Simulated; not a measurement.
## How much do the gradients of Al10Si2O19 depend on the method?

Cell: a computed structure from the Materials Project (it need not be an observed phase), taken as it stands.

Space group Pm (No. 6); a = 7.4851, b = 2.9504, c = 16.0498 Å, β = 90.19°.

| site | Wyckoff | site symmetry | x | y | z |
| --- | --- | --- | --- | --- | --- |
| Al1 | 1a | m | 0.0107 | 0.0000 | 0.9945 |
| Al2 | 1a | m | 0.9863 | 0.0000 | 0.5023 |
| Al3 | 1b | m | 0.3488 | 0.5000 | 0.0859 |
| Al4 | 1b | m | 0.2537 | 0.5000 | 0.6393 |
| Al5 | 1b | m | 0.6486 | 0.5000 | 0.9294 |
| Al6 | 1b | m | 0.7692 | 0.5000 | 0.3495 |
| Al7 | 1b | m | 0.7471 | 0.5000 | 0.1109 |
| Al8 | 1b | m | 0.8394 | 0.5000 | 0.6612 |
| Al9 | 1a | m | 0.5193 | 0.0000 | 0.7634 |
| Al10 | 1a | m | 0.4816 | 0.0000 | 0.2457 |
| Si11 | 1b | m | 0.1461 | 0.5000 | 0.8143 |
| Si12 | 1b | m | 0.1547 | 0.5000 | 0.3435 |
| O13 | 1a | m | 0.5970 | 0.0000 | 0.8748 |
| O14 | 1a | m | 0.8726 | 0.0000 | 0.0933 |
| O15 | 1b | m | 0.3584 | 0.5000 | 0.7975 |
| O16 | 1b | m | 0.6606 | 0.5000 | 0.7317 |
| O17 | 1b | m | 0.1243 | 0.5000 | 0.5497 |
| O18 | 1b | m | 0.3404 | 0.5000 | 0.2903 |
| O19 | 1b | m | 0.8785 | 0.5000 | 0.9507 |
| O20 | 1b | m | 0.0569 | 0.5000 | 0.7192 |
| O21 | 1b | m | 0.9720 | 0.5000 | 0.2910 |
| O22 | 1b | m | 0.1683 | 0.5000 | 0.0141 |
| O23 | 1b | m | 0.5625 | 0.5000 | 0.0328 |
| O24 | 1b | m | 0.6153 | 0.5000 | 0.2010 |
| O25 | 1b | m | 0.8710 | 0.5000 | 0.4520 |
| O26 | 1a | m | 0.0972 | 0.0000 | 0.8587 |
| O27 | 1a | m | 0.1635 | 0.0000 | 0.4001 |
| O28 | 1a | m | 0.3737 | 0.0000 | 0.6604 |
| O29 | 1a | m | 0.8432 | 0.0000 | 0.6034 |
| O30 | 1a | m | 0.3401 | 0.0000 | 0.1451 |
| O31 | 1a | m | 0.6412 | 0.0000 | 0.3381 |

One atom of each set is listed.

First run. The numbers come from a DFT calculation (PBE, plane waves and PAW, scalar-relativistic, 420 eV cutoff, Γ-centred 3×8×2 k-points, Fermi–Dirac smearing 0.02 eV).

```
site  V_zz (10²¹ V/m²)     η
 Al5              0.69  0.35
Al10              0.89  0.94
Si11              2.41  0.22
Si12             -5.18  0.27
 O13             -5.56  0.17
 O14             -5.46  0.20
 O16             -5.65  0.07
 O19             -3.95  0.29
 O22             -4.39  0.42
 O24             -4.77  0.36
 O28             -4.84  0.17
 O29             -5.05  0.19
 O30             -5.05  0.24
 O31             -5.13  0.19
```

Second run. The same atoms and settings, except that the functional is r2SCAN and the cutoff is 500 eV.

Task: Given the first result, estimate the second.

Result: 

```tsv
site	V_zz	η	change of V_zz
Al5	0.69	0.28	0.00
Al10	0.87	0.93	-0.02
Si11	2.37	0.21	-0.04
Si12	-5.19	0.26	-0.01
O13	-5.33	0.19	+0.23
O14	-5.31	0.23	+0.15
O16	-5.47	0.03	+0.18
O19	-3.93	0.35	+0.02
O22	-4.14	0.51	+0.25
O24	-4.80	0.32	-0.03
O28	-4.67	0.20	+0.17
O29	-4.88	0.21	+0.17
O30	-4.86	0.26	+0.19
O31	-4.95	0.22	+0.18
```

The largest change of V_zz is on O22, from -4.39 to -4.14. In per cent, |V_zz| changes by -2 to 0 on Al, -2 to 0 on Si, -6 to +1 on O (all sites that start above 0.5). The table leaves out 17 of the 31 sites, with |V_zz| up to 10.22; their tensors move by 0.16 at most along any direction. The statements above cover all sites.

For the second run: At this cell the r2SCAN pressure is -5 GPa, so with r2SCAN the cell would shrink if it were relaxed. The entry's cell may itself be off. The largest force is 0.6 eV/Å, so the atoms aren't at the calculated equilibrium and relaxing them would move these values. With these PAW files V_zz is typically within 2 to 3 % of all-electron values, but misses above 10 % occur on Al.

Of two timed runs behind this (inputs of 31 atoms), the shorter took 2.7 min of wall time and the longer 4.9 min, on one thread of Arm Neoverse V2. Launch command: `dft run input.yaml --threads 1 --pin off --max-ram 2560MiB --backend cpu --events-out ev --progress --plain --runs-dir out`. The hosts were shared with other jobs. The program was a development build.
